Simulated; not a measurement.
# Band table of YAs

```xyz
2
Lattice="0.0000 2.3866 2.3866 2.3866 0.0000 2.3866 2.3866 2.3866 0.0000" Properties=species:S:1:pos:R:3 pbc="T T T"
Y     0.0000    0.0000    0.0000
As    2.3866    2.3866    2.3866
```

The base volume is that of a database entry, so it needn't be at zero pressure; the structure needn't be the stable phase, at rest or compressed.

Level of theory: DFT with PBE, scalar-relativistic, in the program; a Γ-centred 11×11×11 k mesh, Fermi–Dirac smearing of 0.05 eV, no spin polarisation. LAPW: all electrons, basis error target 1 meV/atom.

This run: volume at 0.55 of the series' base cell.

Path points, in fractions of the reciprocal vectors: Γ (0.000, 0.000, 0.000), X (0.500, 0.000, 0.500), U (0.625, 0.250, 0.625), K (0.375, 0.375, 0.750), L (0.500, 0.500, 0.500), W (0.500, 0.250, 0.750). The distance column jumps between branches of the path. Levels in eV from the Fermi level; bands 20 to 30, counted from the lowest band of the run. The gap is zero, the pressure 144.3 GPa.

```
# k(1/Å) point b20 b21 b22 b23 b24 b25 b26 b27 b28 b29 b30
0.000 Γ -20.70 -20.70 -20.70 -13.19 0.63 0.63 0.63 1.53 1.53 1.53 2.54
0.219 - -20.86 -20.74 -20.74 -12.84 -0.77 0.07 0.07 0.23 2.53 2.53 2.66
0.439 - -21.23 -20.85 -20.85 -12.03 -3.01 -0.64 -0.36 -0.36 2.98 4.19 4.19
0.658 - -21.63 -20.99 -20.99 -11.40 -4.15 -1.52 -0.40 -0.40 3.47 6.01 6.01
0.878 - -21.95 -21.14 -21.14 -11.51 -3.79 -2.21 -0.13 -0.13 4.04 7.32 7.32
1.097 - -22.14 -21.24 -21.24 -11.97 -2.65 -2.65 0.24 0.24 4.53 7.48 7.48
1.316 X -22.20 -21.28 -21.28 -12.19 -2.80 -2.03 0.42 0.42 4.73 7.31 7.31
1.394 - -22.20 -21.30 -21.28 -12.15 -2.81 -2.05 0.29 0.41 4.90 7.26 7.32
1.471 - -22.17 -21.36 -21.26 -12.04 -2.85 -2.09 -0.03 0.39 5.35 7.11 7.34
1.549 - -22.14 -21.45 -21.23 -11.87 -2.95 -2.16 -0.47 0.43 6.01 6.88 7.36
1.627 - -22.09 -21.56 -21.19 -11.64 -3.13 -2.25 -0.95 0.57 6.57 6.78 7.37
1.704 - -22.03 -21.68 -21.14 -11.37 -3.41 -2.35 -1.42 0.86 6.21 7.36 7.63
1.782 U -21.95 -21.81 -21.08 -11.07 -3.77 -2.45 -1.86 1.29 5.80 7.29 8.53
2.588 K -21.95 -21.81 -21.08 -11.07 -3.77 -2.45 -1.86 1.29 5.80 7.29 8.53
2.821 - -22.10 -21.68 -20.90 -10.17 -4.91 -2.87 -2.71 3.34 4.47 6.69 7.80
3.053 - -22.16 -21.38 -20.74 -9.88 -5.31 -3.27 -2.72 3.18 5.61 5.78 6.77
3.286 - -21.92 -21.10 -20.66 -10.64 -4.35 -2.97 -2.34 2.10 4.45 4.60 6.08
3.519 - -21.45 -20.88 -20.66 -11.80 -2.59 -1.95 -1.53 1.29 2.86 3.39 4.82
3.751 - -20.94 -20.75 -20.69 -12.79 -0.59 -0.36 -0.28 0.80 1.70 2.38 3.61
3.984 Γ -20.70 -20.70 -20.70 -13.19 0.63 0.63 0.63 1.53 1.53 1.53 2.54
4.174 - -20.88 -20.70 -20.70 -12.92 -0.37 0.05 0.05 1.12 1.12 2.02 3.97
4.364 - -21.31 -20.71 -20.71 -12.20 -1.89 -1.23 -1.23 1.60 1.60 2.36 6.05
4.554 - -21.83 -20.72 -20.72 -11.22 -3.41 -2.31 -2.31 2.47 2.47 2.69 8.35
4.744 - -22.30 -20.73 -20.73 -10.14 -4.81 -3.11 -3.11 3.28 3.62 3.62 10.18
4.934 - -22.61 -20.73 -20.73 -9.10 -6.00 -3.60 -3.60 4.21 4.87 4.87 8.23
5.124 L -22.72 -20.73 -20.73 -8.52 -6.63 -3.76 -3.76 4.96 5.57 5.57 7.11
5.279 - -22.68 -20.81 -20.75 -8.74 -6.46 -3.66 -3.59 4.45 5.45 6.29 6.76
5.434 - -22.56 -21.01 -20.82 -9.28 -5.97 -3.38 -3.24 3.97 4.90 6.50 7.41
5.589 - -22.38 -21.27 -20.93 -9.90 -5.29 -2.98 -2.93 3.76 4.12 6.64 8.62
5.744 - -22.16 -21.52 -21.09 -10.42 -4.55 -2.77 -2.63 3.65 3.77 6.92 9.02
5.900 - -21.91 -21.69 -21.29 -10.76 -3.85 -2.71 -2.57 3.70 3.86 7.16 7.75
6.055 W -21.76 -21.76 -21.42 -10.88 -3.47 -2.71 -2.71 3.91 3.91 7.04 7.34
6.164 - -21.88 -21.64 -21.42 -10.99 -3.25 -2.80 -2.57 3.01 4.82 6.96 7.34
6.274 - -21.98 -21.52 -21.39 -11.26 -2.86 -2.65 -2.42 2.18 5.69 6.70 7.33
6.384 - -22.08 -21.43 -21.36 -11.60 -2.87 -2.27 -1.79 1.47 6.27 6.42 7.33
6.494 - -22.14 -21.35 -21.32 -11.91 -2.85 -2.15 -0.82 0.91 5.67 6.93 7.32
6.603 - -22.19 -21.30 -21.29 -12.11 -2.81 -2.06 0.04 0.55 5.04 7.22 7.31
6.713 X -22.20 -21.28 -21.28 -12.19 -2.80 -2.03 0.42 0.42 4.73 7.31 7.31
```

The run behind this (2 atoms in its input) needed 19 s on one thread of Arm Neoverse V1, with a peak memory of 0.4 GiB. Launch command: `dft run input.yaml --threads 1 --pin off --max-ram 2048MiB --backend cpu --events-out ev --progress --plain --runs-dir out`. The host was shared, and the program was a development build.
